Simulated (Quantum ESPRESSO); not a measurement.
# LaS: zone-centre phonons under several settings

```
CELL_PARAMETERS angstrom
0.00000 2.92700 2.92700
2.92700 0.00000 2.92700
2.92700 2.92700 0.00000
ATOMIC_POSITIONS crystal
La 0.00000 0.00000 0.00000
S 0.50000 0.50000 0.50000
```

All runs used Quantum ESPRESSO 7.5; k mesh 8 × 8 × 8; relaxed cell; no spin polarisation; cutoff 612 eV.

```csv
level,potentials,occupations,volume (Å³/atom),lowest optical mode without the field (cm⁻¹)
PBEsol,GBRV 1.5 PBEsol,"gaussian, width 0.2 eV",?,?
PBE,GBRV 1.5 PBE,"methfessel-paxton, width 0.272 eV",25.45,253
LDA,GBRV 1.5 LDA,"cold, width 0.272 eV",24.01,276
```

Problem. What stands in the row left open?

Solution. Volume 24.48 Å³/atom; lowest optical mode without the field 267 cm⁻¹.

Wall times: PBEsol phonon run, 8.9 min; PBE phonon run, 9.2 min; LDA phonon run, 10 min. They ran on one thread of Arm Neoverse V1. Each time covers all that its run computed. The hosts were shared with other jobs.
